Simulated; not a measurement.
Write the native input for the program that does the following.

- Task: relaxation of cell and atoms
- Functional: PBE
- Potentials or basis: built-in PAW
- Cutoff: 420 eV (not typed: the program's choice for these potentials)
- k mesh: 9 × 9 × 9
- Occupations: fermi-dirac, width 0.05 eV
- Spin: no spin polarisation

LuH2:

```
Lu H
1.0
     0.00000    2.51650    2.51650
     2.51650    0.00000    2.51650
     2.51650    2.51650    0.00000
Lu H
1 2
Direct
  0.00000 0.00000 0.00000
  0.75000 0.75000 0.75000
  0.25000 0.25000 0.25000
```

One way to write it, as run:

input.yaml

```yaml
crystal:
  lattice:
    - [0.0, 2.5165, 2.5165]
    - [2.5165, 0.0, 2.5165]
    - [2.5165, 2.5165, 0.0]
  atoms:
    - { symbol: Lu, position: [0.0, 0.0, 0.0] }
    - { symbol: H, position: [0.75, 0.75, 0.75] }
    - { symbol: H, position: [0.25, 0.25, 0.25] }
hamiltonian:
  xc: pbe
  pseudopotentials: { kind: paw }
kpoints:
  mp_grid: { grid: [9, 9, 9] }
scf:
  occupations: { method: fermi_dirac, width: 0.05 }
output:
  forces: true
  stress: true
  write_density: true
  write_potential: true
  elf: true
  volumetric_format: npy
relax:
  f_tol: 0.01
  max_steps: 40
  cell: { stress_tol: 0.05 }
```

Potentials or basis: built-in PAW.

The run is started by

```console
$ dft run input.yaml --threads 2 --pin off --max-ram 5632MiB --backend cpu --events-out ev --progress --plain --runs-dir out
```

It gave:

| Quantity | Value |
| --- | --- |
| Relaxed volume | 10.55 Å³/atom |
| Relaxed cell | a = 3.550 Å, b = 3.550 Å, c = 3.550 Å, α = 60.00°, β = 60.00°, γ = 60.00° |
| Space group after relaxing (to 0.05 Å) | Fm-3m (No. 225) |
| Energy gained by relaxing | 0.2 meV/atom |
| Ionic steps | 3 |
| Pressure after relaxing | 0.0 GPa |
| Band gap on the k mesh | none (metal or under the smearing width) |

Caveat: the plane-wave basis is chosen anew once the cell has moved, so the energies of steps on either side of that aren't comparable.

Run time: 2.4 s on 2 threads of Intel(R) Xeon(R) Platinum 8488C (Sapphire Rapids), with other jobs on the host, peak memory 0.38 GiB.
